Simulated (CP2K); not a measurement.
Runs of CP2K 2026.2 on TaN. The typed cell holds 6 atoms: a = 5.510 Å, b = 5.001 Å, c = 2.911 Å, α = 75.35°, β = 103.18°, γ = 120.39°. 

| task | level | points a segment of the path (NPOINTS) | bands added on the path | cutoff of the non-local correlation (Ry) | gap on the mesh (eV) | pressure (GPa) | largest force (eV/Å) |
| --- | --- | --- | --- | --- | --- | --- | --- |
| single point | AM05 | - | - | - | none | 24.1 | 3.81 |
| band structure | LDA | 8 | 6 | - | none | (b) | (a) |
| band structure | TPSS | 8 | 6 | - | none | 32.3 | 3.95 |
| single point | BLYP | - | - | - | none | 42.5 | - |
| single point | PBE | - | - | - | none | 31.8 | 3.83 |
| single point | optB88-vdW | - | - | 300 | none | 33.1 | 3.91 |
| band structure | PBEsol | 8 | 6 | - | none | 25.1 | 3.83 |

Alike in all rows: potentials or basis POTENTIAL_UZH Ta GTH-PBE-q13, N GTH-PBE-q5; DZVP-MOLOPT-PBE-GTH basis; no spin polarisation; cell as given; k mesh 6 × 6 × 9; smearing fermi-dirac 0.05 eV.

Q: Fill in the values left out.

A: (a) 3.84; (b) 22.0.

Caveats: the basis of atomic orbitals isn't converged, which shifts pressures, moduli and gaps; the potentials were made for another functional, which shifts forces and pressure (some runs); the pressure on the cell as given is tens of GPa (some runs); spin-orbit coupling is left out, which moves the levels of the heavy elements (some runs); the forces don't sum to zero, a sign of grid noise (some runs); forces of over 1 eV/Å show positions far from the minimum, so gaps and moduli don't describe the material at rest (some runs).

A k mesh can miss the band edges, and the runs leave out spin-orbit coupling on Ta.

A gap of «none» marks a metal or a gap under the smearing width.

Wall time of the runs with 6 atoms in the input: LDA band structure, 2.4 min; PBEsol band structure, 2.5 min; PBE single point, 2.7 min; AM05 single point, 2.8 min; optB88-vdW single point, 2.8 min; BLYP single point, 2.9 min; TPSS band structure, 5.6 min. They ran on one thread of Arm Neoverse V2. Launch command of the longest: `OMP_NUM_THREADS=1 cp2k.psmp -i tan_bands.inp -o tan_bands.out`. This isn't a like-for-like benchmark. The hosts were shared with other jobs.
